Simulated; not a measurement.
**BaTiS$_{3}$: input and output**

input.yaml

```yaml
crystal:
  lattice:
    - [6.7153199, 0.0, 0.0]
    - [-3.35765995, 5.81563795, 0.0]
    - [0.0, 0.0, 5.74150908]
  atoms:
    - { symbol: Ba, position: [0.6667, 0.3333, 0.25] }
    - { symbol: Ba, position: [0.3334, 0.6667, 0.75] }
    - { symbol: S, position: [0.1667, 0.8333, 0.25] }
    - { symbol: S, position: [0.3334, 0.1667, 0.75] }
    - { symbol: S, position: [0.1667, 0.3334, 0.25] }
    - { symbol: S, position: [0.8333, 0.1667, 0.75] }
    - { symbol: S, position: [0.6666, 0.8333, 0.25] }
    - { symbol: S, position: [0.8333, 0.6666, 0.75] }
    - { symbol: Ti, position: [0.0, 0.0, 0.5], spin: 1.0 }
    - { symbol: Ti, position: [0.0, 0.0, 0.0], spin: 1.0 }
  symmetry: { detect: false, time_reversal: true }
kpoints:
  mp_grid: { grid: [4, 4, 4], shift: [0, 0, 0] }
  band_path:
    path:
      - [0.0, 0.0, 0.0]
      - [0.49999999, 1.0e-08, 0.0]
      - [0.33333333, 0.33333335, 0.0]
      - [0.0, 0.0, 0.0]
      - [0.0, 0.0, 0.5]
      - [0.49999999, 1.0e-08, 0.5]
      - [0.33333333, 0.33333335, 0.5]
      - [0.0, 0.0, 0.5]
      - [0.49999999, 1.0e-08, 0.5]
      - [0.49999999, 1.0e-08, 0.0]
      - [0.33333333, 0.33333335, 0.5]
    npoints: 6
magnetization:
  spin_polarized: true
scf:
  occupations: { method: fermi_dirac, width: 0.0618 }
  lower_state_search: "off"
  max_iter: 200
hamiltonian:
  pseudopotentials: { kind: paw }
  xc: lda
  hubbard:
    projectors: all-electron-ortho-atomic
    sites: [{ species: Ti, l: d, u_eff: 6.77 }]
basis:
  ecutwfc: 420
  fft_grid_basis: typed
output:
  forces: true
  stress: true
  eigenvalues: true
  bader: true
  populations: true
  elf: true
  write_potential: true
  volumetric_format: npy
  dos:
    e_range: [-12, 8]
    de: 0.05
    projected: { site_lists: { Ba: [Ba], S: [S], Ti: [Ti] } }
checkpoint:
  read: saved_state
```

The saved state is an earlier solution for the same cell, perhaps on another mesh. Magnetic state (reached from a saved solution, and it need not be the lowest): Ti9 up.

Output (shortened):

```
SCF iter   1: F=—  Δρ=2.44e-3  dr2=1.03e-2  dr2_m=3.89e-3  M=0.608 μB ∫|m|=1.274 μB
SCF iter   2: F=—  Δρ=1.68e-3  dr2=3.40e-3  dr2_m=2.00e-3  M=0.598 μB ∫|m|=1.281 μB
SCF iter   3: F=—  Δρ=7.92e-4  dr2=4.92e-4  dr2_m=8.65e-4  M=0.598 μB ∫|m|=1.287 μB
SCF iter   4: F=—  Δρ=7.28e-4  dr2=2.27e-3  dr2_m=2.09e-4  M=0.559 μB ∫|m|=1.302 μB
SCF iter   5: F=—  Δρ=4.00e-4  dr2=3.66e-4  dr2_m=1.14e-4  M=0.555 μB ∫|m|=1.305 μB
SCF iter   6: F=—  Δρ=2.67e-4  dr2=6.10e-5  dr2_m=8.51e-5  M=0.550 μB ∫|m|=1.307 μB
SCF iter   7: F=—  Δρ=2.02e-4  dr2=4.12e-5  dr2_m=5.38e-5  M=0.547 μB ∫|m|=1.310 μB
SCF iter   8: F=—  Δρ=2.57e-4  dr2=2.58e-5  dr2_m=8.58e-5  M=0.539 μB ∫|m|=1.311 μB
SCF iter   9: F=—  Δρ=2.12e-4  dr2=5.77e-6  dr2_m=7.26e-5  M=0.534 μB ∫|m|=1.313 μB
SCF iter  10: F=—  Δρ=2.56e-4  dr2=3.53e-5  dr2_m=8.06e-5  M=0.528 μB ∫|m|=1.315 μB
…
SCF iter  15: F=—  Δρ=3.16e-4  dr2=2.35e-4  dr2_m=6.47e-5  M=0.506 μB ∫|m|=1.321 μB
SCF iter  16: F=—  Δρ=2.35e-4  dr2=7.28e-5  dr2_m=4.38e-5  M=0.503 μB ∫|m|=1.323 μB
SCF iter  17: F=—  Δρ=2.12e-4  dr2=7.30e-5  dr2_m=3.11e-5  M=0.492 μB ∫|m|=1.327 μB
SCF iter  18: F=—  Δρ=1.01e-4  dr2=7.45e-6  dr2_m=9.65e-6  M=0.483 μB ∫|m|=1.332 μB
SCF iter  19: F=—  Δρ=3.39e-5  dr2=7.03e-6  dr2_m=6.44e-7  M=0.464 μB ∫|m|=1.340 μB
SCF iter  20: F=—  Δρ=1.55e-5  dr2=9.22e-7  dr2_m=1.39e-7  M=0.464 μB ∫|m|=1.341 μB
SCF iter  21: F=—  Δρ=1.02e-5  dr2=4.74e-7  dr2_m=4.67e-8  M=0.463 μB ∫|m|=1.341 μB
SCF iter  22: F=—  Δρ=7.90e-6  dr2=4.82e-7  dr2_m=3.10e-8  M=0.464 μB ∫|m|=1.342 μB
SCF iter  23: F=-21682.1273 eV  Δρ=1.58e-6  dr2=1.24e-9  dr2_m=4.63e-9  M=0.464 μB ∫|m|=1.342 μB
SCF iter  24: F=-21682.1273 eV  Δρ=7.57e-7  dr2=7.19e-10  dr2_m=8.77e-10  M=0.464 μB ∫|m|=1.342 μB
Magnetization: 0.4636 μB (40.2318 up, 39.7682 down)
Absolute magnetization: 1.3413 μB (∫|ρ↑−ρ↓|, with the PAW one-centre terms)
Spin contamination: 0.3096 ħ² per cell (⟨S²⟩ above its minimum at these occupations)
Per-site moments (μB) at R_I (Å): [(-0.0025, 1.3849), (-0.0025, 1.3849), (-0.0522, 0.9951), (-0.0522, 0.9951), (-0.0522, 0.9951), (-0.0522, 0.9951), (-0.0522, 0.9951), (-0.0522, 0.9951), (0.6361, 0.9951), (0.0753, 0.9951)]
Free energy (F): -21682.1273 eV
Harris-Foulkes:  -21682.1273 eV  (|F-HF|=7.57e-10)
Internal energy: -21682.0557 eV  (E = F + TS)
E sigma→0 (E₀):  -21682.0915 eV
Entropy (-TS):   -0.0716 eV (-7.156 meV/atom)
Fermi energy:    7.9633 eV
--- Per-component energies (eV) ---
  E_band       = -478.3783
  E_kinetic    = 1529.4172
  E_local      = -4079.4842  (includes V_loc(G=0)·N_el)
  E_nonlocal   = 314.3419
  E_hartree    = 1625.0840
  E_xc         = -1111.2539
  E_vxc        = -1049.8589  (∫ρ·V_xc dr)
  E_hubbard    = 10.5492  (on-site DFT+U / exact-exchange correction)
  E_vhub       = 4.0723  (the Hubbard potential's part of the band-sum identity)
  E_paw        = -15522.1565  (= ΣΔE_a)
  E_vpaw       = -447.0344  (= ΣTr[D̂ρ^β])
  E_aug_tail   = 0.0002  (compensation charges beyond the density's cutoff)
  E_ewald      = -4450.6898
  E_core_change = 2.1361  (= ΣΔE_core)
  E_smearing   = -0.0716  (= −TS)
--- Stress (GPa, compression-positive) ---
       -0.2716       0.0000       0.0000
        0.0000      -0.2722       0.0000
        0.0000       0.0000       1.9860
  P = ⅓ Tr σ = 0.4807 GPa (4.807 kbar)
--- Löwdin populations: 10 sites ---
  site symbol       q [e]    m [muB]
     0     Ba      8.3499     0.0001
     1     Ba      8.3499     0.0001
     2      S      6.7135    -0.0835
     3      S      6.7135    -0.0835
     4      S      6.7135    -0.0835
     5      S      6.7135    -0.0835
     6      S      6.7135    -0.0835
     7      S      6.7135    -0.0835
     8     Ti     11.1173     0.8344
     9     Ti     11.0377     0.1185
  spilling = 0.0108 (of n_electrons = 80.0000)
--- Bader charges: 10 sites ---
  site symbol  charge [e]  shift [e]    m [muB]
     0     Ba      1.4704     0.0000    -0.0045
     1     Ba      1.4704     0.0000    -0.0045
     2      S     -1.0797     0.0003    -0.0556
     3      S     -1.0797     0.0003    -0.0556
     4      S     -1.0797     0.0003    -0.0556
     5      S     -1.0797     0.0003    -0.0556
     6      S     -1.0797     0.0003    -0.0556
     7      S     -1.0797     0.0003    -0.0556
     8     Ti      1.7034     0.0008     0.7172
     9     Ti      1.8339     0.0010     0.0889
```

Origin: a database entry at a rescaled volume. Caveats: the state breaks the symmetry of the cell.

Cost: the run behind this (10 atoms in its input) took 2.3 min (wall time) on 2 threads (processor not recorded). The program was a development build.
